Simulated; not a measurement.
**Sr3SnO: properties at the relaxed cell**

One table from this session's results is given with a row withheld; the runs are named, their logs left out.

Computed with an electronic-structure code (DFT PBE, scalar-relativistic, plane waves, PAW, unless a step's input says otherwise).

1 further run of the same task is left out (set aside as unsound or not needed).

## The structure to begin with

It takes space group Pm-3m (No. 221, cubic). Conventional cell: a = 5.174 Å, b = 5.174 Å, c = 5.174 Å, α = 90.00°, β = 90.00°, γ = 90.00°. Sr (site symmetry 4/mmm) is surrounded by 2 O at 2.59 Å. Sn (site symmetry m-3m) is surrounded by 12 Sr at 3.66 Å. O (site symmetry m-3m) is surrounded by 6 Sr at 2.59 Å.

Coordinates:

```cif
data_structure
_symmetry_space_group_name_H-M 'P 1'
_symmetry_Int_Tables_number 1
_cell_length_a 5.1737
_cell_length_b 5.1737
_cell_length_c 5.1737
_cell_angle_alpha 90.000
_cell_angle_beta 90.000
_cell_angle_gamma 90.000
_cell_volume 138.49
loop_
_atom_site_label
_atom_site_type_symbol
_atom_site_fract_x
_atom_site_fract_y
_atom_site_fract_z
_atom_site_occupancy
Sr1 Sr 0.00000 0.50000 0.50000 1
Sr2 Sr 0.50000 0.00000 0.50000 1
Sr3 Sr 0.50000 0.50000 0.00000 1
Sn1 Sn 0.00000 0.00000 0.00000 1
O1 O 0.50000 0.50000 0.50000 1
```

It is the result of an earlier relaxation at this level (volume 27.70 Å³/atom; gap on the mesh: none (metal)).

Set-up of the first run:

input.yaml

```yaml
crystal:
  lattice:
    - [5.1736975099, 0.0, 0.0]
    - [0.0, 5.1736975099, 0.0]
    - [0.0, 0.0, 5.1736975099]
  atoms:
    - { symbol: Sr, position: [0.0, 0.5, 0.5] }
    - { symbol: Sr, position: [0.5, 0.0, 0.5] }
    - { symbol: Sr, position: [0.5, 0.5, 0.0] }
    - { symbol: Sn, position: [0.0, 0.0, 0.0] }
    - { symbol: O, position: [0.5, 0.5, 0.5] }
basis:
  ecutwfc: 420
kpoints:
  mp_grid: { grid: [8, 8, 8] }
  band_path:
    path:
      - [[0.0, 0.0, 0.0], [0.0, 0.5, 0.0], [0.5, 0.5, 0.0], [0.0, 0.0, 0.0], [0.5, 0.5, 0.5], [0.0, 0.5, 0.0]]
      - [[0.5, 0.5, 0.5], [0.5, 0.5, 0.0]]
    npoints: 14
hamiltonian:
  xc: pbe
scf:
  occupations: { method: gaussian, width: 0.1 }
  n_extra_bands: 12
output:
  forces: true
  stress: true
  eigenvalues: true
  populations: true
  dos: { projected: true, de: 0.02, nscf_kmesh: { grid: [12, 12, 12] } }
  bader: true
  write_density: true
  write_potential: true
  elf: true
  volumetric_format: npy
```

On the command line:

```
dft run input.yaml --threads 2 --pin off --max-ram 5120MiB --backend cpu --events-out ev --progress --plain --runs-dir out
```

Steps of the session up to this table: Electronic structure at the relaxed geometry; Back to the database's cell; Volume × 0.97; Point at V/V0 = 1.03; The cell scaled to 0.94 of its volume; Volume × 1.06; Point at V/V0 = 0.91; Volume × 1.10; The cell scaled to 0.88 of its volume.

One table of the session follows, with a row left open; its other results are not shown here.

It belongs to the step «Equation of state». 

```
volume (Å³/atom)  energy above the lowest point (meV/atom)  pressure (GPa)
          24.373                                      68.7            7.42
          25.204                                      36.4            5.09
          26.035                                      15.3            3.11
          26.866                                         ?               ?
          27.697                                       0.0            0.00
          28.528                                       3.2           -1.22
          29.359                                      12.3           -2.26
          30.467                                      32.0           -3.40
```

Estimate the missing values for volume (Å³/atom) = 26.866.

Worked estimate for «energy above the lowest point (meV/atom)». A straight line through the neighbours (26.035, 15.3) and (27.697, 0.0) gives 15.3 + (0.0 − 15.3) × (26.866 − 26.035) / (27.697 − 26.035) = 7.7; a parabola fitted to 4 rows on both sides gives 3.6.

The run gave: energy above the lowest point (meV/atom): 3.6; pressure (GPa): 1.43. In «energy above the lowest point (meV/atom)» the line misses by +4.1 and the parabola by 0.0.

Wall-clock times with 5 atoms in the input, where recorded: PBE single point (9 runs), 4.1 to 31 s each; PBE cell relaxation, 18 s. They ran on 2 threads of Arm Neoverse V1. Each time covers all that its run computed. The hosts were shared, so the times are rough. The program was a development build.
